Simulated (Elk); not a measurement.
MgO:

```
Mg O
1.0
     0.00000    2.09700    2.09700
     2.09700    0.00000    2.09700
     2.09700    2.09700    0.00000
Mg O
1 1
Cartesian
  0.0000 0.0000 0.0000
  2.0970 2.0970 2.0970
```

The cell is a database's computed one.

Base run:

| Item | Value |
| --- | --- |
| Program | Elk 11.2.3 (patched build) |
| Functional | PBE |
| Potentials or basis | APW+lo converged |
| rgkmax | 10 |
| k mesh | 11 × 11 × 11 |
| Occupations | fermi-dirac, width 0.05 eV |
| Spin | no spin polarisation |

Its results: band gap on the k mesh 4.86 eV, direct.

**Question.** The run is repeated on the same cell with these changes: functional from PBE to PBEsol; muffin-tin radii from O 1.66, Mg 2.03 bohr to Mg 2.03, O 1.66 bohr. What comes out?

**Answer.** Band gap on the k mesh 4.76 eV, direct.

Caveats: an odd mesh through Γ misses points on the zone boundary, where band edges often lie.

Not every run made on this cell is shown here.

Wall time of the runs with 2 atoms in the input: PBEsol single point, 25 s on 4 threads of Arm Neoverse V2; PBE single point, 28 s on 4 threads of Arm Neoverse V1. Launch command: `OMP_NUM_THREADS=4 elk`. Each time covers all that its run computed. The hosts were shared, so the times are rough.
